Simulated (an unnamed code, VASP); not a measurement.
Given: the input of a run of the unnamed code on GaP.

File input.yaml:

```yaml
crystal:
  lattice:
    - [0.0, 2.7432985392, 2.7432985392]
    - [2.7432985392, 0.0, 2.7432985392]
    - [2.7432985392, 2.7432985392, 0.0]
  atoms:
    - { symbol: Ga, position: [0.0, 0.0, 0.0] }
    - { symbol: P, position: [0.75, 0.75, 0.75] }
hamiltonian:
  xc: pbe
  pseudopotentials: { kind: paw }
  dispersion: d4
kpoints:
  mp_grid: { grid: [8, 8, 8] }
scf:
  occupations: { method: fermi_dirac, width: 0.05 }
output:
  forces: true
  stress: true
  eigenvalues: true
```

Potentials or basis: unnamed-code PAW.

The run is started by

```sh
$ dft run input.yaml --threads 2 --pin off --max-ram 5120MiB --backend cpu --events-out ev --progress --plain --runs-dir out
```

Task: Translate it to VASP 6.6.1. Potentials there: VASP PAW PBE potentials, release 64 (Ga_d, P).

Result: As run (the cutoff follows the program's own potentials):

INCAR

```
SYSTEM = GaP
PREC = Accurate
ENCUT = 520
EDIFF = 1E-6
ISMEAR = -1
SIGMA = 0.05
LREAL = .False.
LASPH = .True.
NELM = 80
ALGO = Normal
ISIF = 2
LWAVE = .False.
LCHARG = .True.
GGA = PE
IVDW = 13
LELF = .True.
LVHAR = .True.
NBANDS = 16
```

File KPOINTS:

```
Automatic mesh
0
Gamma
  8 8 8
  0 0 0
```

POSCAR

```
GaP
1.0
    0.0000000000      2.7432985392      2.7432985392
    2.7432985392      0.0000000000      2.7432985392
    2.7432985392      2.7432985392      0.0000000000
Ga P
1 1
Direct
    0.0000000000      0.0000000000      0.0000000000
    0.7500000000      0.7500000000      0.7500000000
```

Potentials or basis: VASP PAW PBE potentials, release 64 (Ga_d, P).

Command:

```console
$ cat potpaw_PBE.64/Ga_d/POTCAR potpaw_PBE.64/P/POTCAR > POTCAR
$ mpirun -np 1 vasp_std > vasp.out
```

Both were run:

|  | VASP | unnamed code | unnamed code less VASP |
| --- | --- | --- | --- |
| gap on the k mesh at the Fermi level (eV) | 1.61 | 1.61 | +0.002 |
| least direct gap on the mesh (eV) | 1.66 | 1.67 | +0.003 |
| pressure (GPa) | -2.4 | -2.4 | +0.07 |
| dispersion energy (meV/atom) | -404.9 | -405.1 | -0.17 |

A k mesh can miss the band edges. PBE gaps usually lie below the measured ones, often by a third to a half.

Run times:

- unnamed code: 0.91 s of wall time on 2 threads of an Arm Neoverse V2, started by `dft run input.yaml --threads 2 --pin off --max-ram 5120MiB --backend cpu --events-out ev --progress --plain --runs-dir out`.

Each time is that of a single run on a shared host, so it is rough. A run may also have computed things that aren't shown. The unnamed code was a development build. These times show the scale of the cost.
